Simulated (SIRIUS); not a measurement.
**Au: equation of state with PBEsol**

The system is Au.

```
Au
1.0
    -1.65727    1.65727    1.65727
     1.65727   -1.65727    1.65727
     1.65727    1.65727   -1.65727
Au
1
Cartesian
  0.0000 0.0000 0.0000
```

This isn't the form of Au at room conditions, which is fcc.

* Program: SIRIUS 7.10.0
* Task: equation of state
* Functional: PBEsol
* Potentials or basis: PseudoDojo 0.4.1 PBEsol standard (scalar relativistic)
* Cutoff: 1054 eV
* Density cutoff: 4214 eV
* k mesh: 11 × 11 × 11
* Occupations: fermi-dirac, width 0.05 eV
* Spin: no spin polarisation

The equilibrium volume is 17.05 Å³/atom (rough: see the caveat) and the bulk modulus is 168 GPa (rough).

Energy against volume, from the lowest point:
```csv
volume (Å³/atom),energy (meV/atom)
17.115,0.00
17.479,5.32
17.843,17.56
18.207,35.77
18.571,59.14
18.935,86.96
19.299,118.62
```

All runs of the series together: 3.3 min on 1 thread of Arm Neoverse V1, on a shared host.

Caveat: the minimum lies near or beyond the end of the volumes run. Spin-orbit coupling is left out, which matters for the levels of Au.
